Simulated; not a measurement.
## Al3Ni2Pt: what symmetry allows forces and stress to be

```
CELL_PARAMETERS angstrom
2.97672 0.00000 0.00000
0.00000 2.97672 0.00000
0.00000 0.00000 9.16558
ATOMIC_POSITIONS crystal
Al 0.50000 0.50000 0.17684
Al 0.50000 0.50000 0.50000
Al 0.50000 0.50000 0.82316
Ni 0.00000 0.00000 0.34373
Ni 0.00000 0.00000 0.65627
Pt 0.00000 0.00000 0.00000
```

These are results of DFT PBE, scalar-relativistic, plane waves, PAW, not measurements.

Plane waves to 420 eV, a k mesh through Γ of 12×12×4 on the computed 6-atom cell and Gaussian smearing (0.10 eV); no spin polarisation.

This distorted cell has space group P4/mmm, with 16 operations.

Task: Without a calculation: in which directions can each atom feel a force?

Result: A force must be left unchanged by every operation that keeps its atom in place, so it lies in the space that those operations leave fixed. Atoms that the group maps onto each other feel forces of one size.
| atom | site symmetry | operations at the site | equivalent to atom | allowed force (Cartesian) |
| --- | --- | --- | --- | --- |
| Al1 | 4mm | 8 | 1 | along (0.00, 0.00, 1.00) |
| Al2 | 4/mmm | 16 | 2 | none |
| Al3 | 4mm | 8 | 1 | along (0.00, 0.00, 1.00) |
| Ni4 | 4mm | 8 | 4 | along (0.00, 0.00, 1.00) |
| Ni5 | 4mm | 8 | 4 | along (0.00, 0.00, 1.00) |
| Pt6 | 4/mmm | 16 | 6 | none |

That leaves 2 independent force components of 18. A relaxation in this cell that keeps the symmetry moves the atoms in these directions alone.

Task: And the stress tensor?

Result: It must be invariant under the point group, which leaves 2 independent components: yz, xz, xy vanish; xx = yy.

Task: Do the computed values obey this?

Result: Yes. Forces (eV/Å):
```
Al1  0.000  0.000  0.651
Al2  0.000  0.000  0.000
Al3  0.000  0.000 -0.651
Ni4  0.000  0.000 -0.241
Ni5  0.000  0.000  0.241
Pt6  0.000  0.000  0.000
```

Stress (GPa, compression positive, xx yy zz yz xz xy): -4.76 -4.76 -6.18 0.00 0.00 0.00. The program imposes the same operations on density, forces and stress, so this confirms the analysis and is no independent test of the calculation.

Spin–orbit coupling is left out, which can shift energies with elements as heavy as these.

Cost: the PBE single point behind this (6 atoms in its input) took 15 s (wall time) on one thread (processor not recorded). The program was a development build.
